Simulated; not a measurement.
BiPbO2I (I4mm) from a database structure, relaxed with r2SCAN+rVV10. It is tetragonal, I4mm (No. 107); a = 4.017 Å, c = 13.682 Å in the conventional setting, 22.08 Å³ an atom. Bi has 4 O at 2.27 Å and 4 I at 3.57 Å; Pb has 4 O at 2.40 Å and 4 I at 3.66 Å; I has 4 Bi at 3.57 Å and 4 Pb at 3.66 Å; O has 2 Bi at 2.27 Å and 2 Pb at 2.40 Å.

```cif
data_structure
_symmetry_space_group_name_H-M 'I4mm'
_symmetry_Int_Tables_number 107
_cell_length_a 4.0167
_cell_length_b 4.0167
_cell_length_c 13.6823
_cell_angle_alpha 90.000
_cell_angle_beta 90.000
_cell_angle_gamma 90.000
_cell_volume 220.75
loop_
_atom_site_label
_atom_site_type_symbol
_atom_site_symmetry_multiplicity
_atom_site_Wyckoff_symbol
_atom_site_fract_x
_atom_site_fract_y
_atom_site_fract_z
_atom_site_occupancy
Bi1 Bi 2 a 0.00000 0.00000 0.33452 1
Pb1 Pb 2 a 0.50000 0.50000 0.16019 1
I1 I 2 a 0.50000 0.50000 0.49203 1
O1 O 4 b 0.00000 0.50000 0.25663 1
```

4 runs of a PAW code on this cell differ in the functional (and in the settings that go with it). Levels are in eV from each run's valence top; v1 is the last filled band, c1 the first empty one.

Run A, mean stress +1.2 GPa (compression positive):

| point | v4 | v3 | v2 | v1 | c1 | c2 |
| --- | --- | --- | --- | --- | --- | --- |
| Γ | -1.77 | -0.66 | -0.66 | -0.46 | 2.15 | 5.01 |
| X | -1.96 | -1.46 | -1.13 | -0.93 | 2.42 | 4.28 |
| P | -2.05 | -1.46 | -1.19 | -0.93 | 3.06 | 3.06 |
| N | -1.43 | -1.27 | -0.20 | -0.16 | 3.99 | 4.75 |
| M | -1.43 | -0.52 | -0.52 | -0.42 | 2.30 | 4.42 |
| S | -1.82 | -1.07 | -0.16 | -0.13 | 4.09 | 4.67 |

Run B, mean stress +0.4 GPa (compression positive):

| point | v4 | v3 | v2 | v1 | c1 | c2 |
| --- | --- | --- | --- | --- | --- | --- |
| Γ | -1.94 | -0.69 | -0.69 | -0.53 | 3.23 | 6.27 |
| X | -2.18 | -1.74 | -1.33 | -1.18 | 3.51 | 5.52 |
| P | -2.20 | -1.74 | -1.33 | -1.25 | 4.18 | 4.18 |
| N | -1.61 | -1.42 | -0.20 | -0.15 | 5.12 | 6.09 |
| M | -1.55 | -0.55 | -0.55 | -0.48 | 3.41 | 5.63 |
| S | -2.05 | -1.21 | -0.15 | -0.13 | 5.22 | 6.00 |

Run C, mean stress +0.5 GPa (compression positive):

| point | v4 | v3 | v2 | v1 | c1 | c2 |
| --- | --- | --- | --- | --- | --- | --- |
| Γ | -1.90 | -0.68 | -0.68 | -0.52 | 2.57 | 5.56 |
| X | -2.15 | -1.70 | -1.29 | -1.17 | 2.84 | 4.81 |
| P | -2.17 | -1.70 | -1.29 | -1.24 | 3.50 | 3.50 |
| N | -1.58 | -1.40 | -0.20 | -0.15 | 4.44 | 5.37 |
| M | -1.53 | -0.54 | -0.54 | -0.47 | 2.75 | 4.93 |
| S | -2.01 | -1.19 | -0.15 | -0.14 | 4.54 | 5.28 |

Run D, mean stress -2.6 GPa (compression positive):

| point | v4 | v3 | v2 | v1 | c1 | c2 |
| --- | --- | --- | --- | --- | --- | --- |
| Γ | -1.69 | -0.57 | -0.57 | -0.52 | 1.69 | 4.47 |
| X | -1.84 | -1.36 | -1.02 | -0.80 | 1.96 | 3.77 |
| P | -2.04 | -1.36 | -1.08 | -0.80 | 2.60 | 2.60 |
| N | -1.39 | -1.14 | -0.19 | -0.06 | 3.45 | 4.24 |
| M | -1.41 | -0.42 | -0.42 | -0.42 | 1.79 | 3.86 |
| S | -1.76 | -0.97 | -0.13 | -0.06 | 3.54 | 4.17 |

Q: Match the runs to LDA, r2SCAN, HSE06, PBE0.

A: A is r2SCAN, B is PBE0, C is HSE06, D is LDA. In order of the gap: LDA 1.69, r2SCAN 2.15, HSE06 2.57, PBE0 3.23 eV.

Calculated for a static, non-magnetic cell.

Spin-orbit coupling is left out; in compounds of Pb, Bi, Tl or Hg it can lower a gap by up to about 1 eV, split its edges or invert the bands.

The program warns that its thresholds are loose for a hybrid's stress.

Cost: 7 timed runs behind this (inputs of 5 atoms) took 16 s to 2.6 min of wall time each (median 58 s), on 2 threads of AMD EPYC 7R13 (Zen 3), plus one NVIDIA H100 GPU for 2 of the runs. Among them: LDA single point, 16 s on 2 threads; PBE band structure, 19 s on 2 threads; r2SCAN single point, 35 s on 2 threads; r2SCAN+rVV10 relaxation, 1.8 min on 2 threads; HSE06 single point, 2.5 min on one NVIDIA H100 GPU, with 2 threads; PBE0 single point, 2.6 min on one NVIDIA H100 GPU, with 2 threads. The times give a sense of scale, and aren't a controlled comparison. The hosts were shared, so the times are rough. The program was a development build.
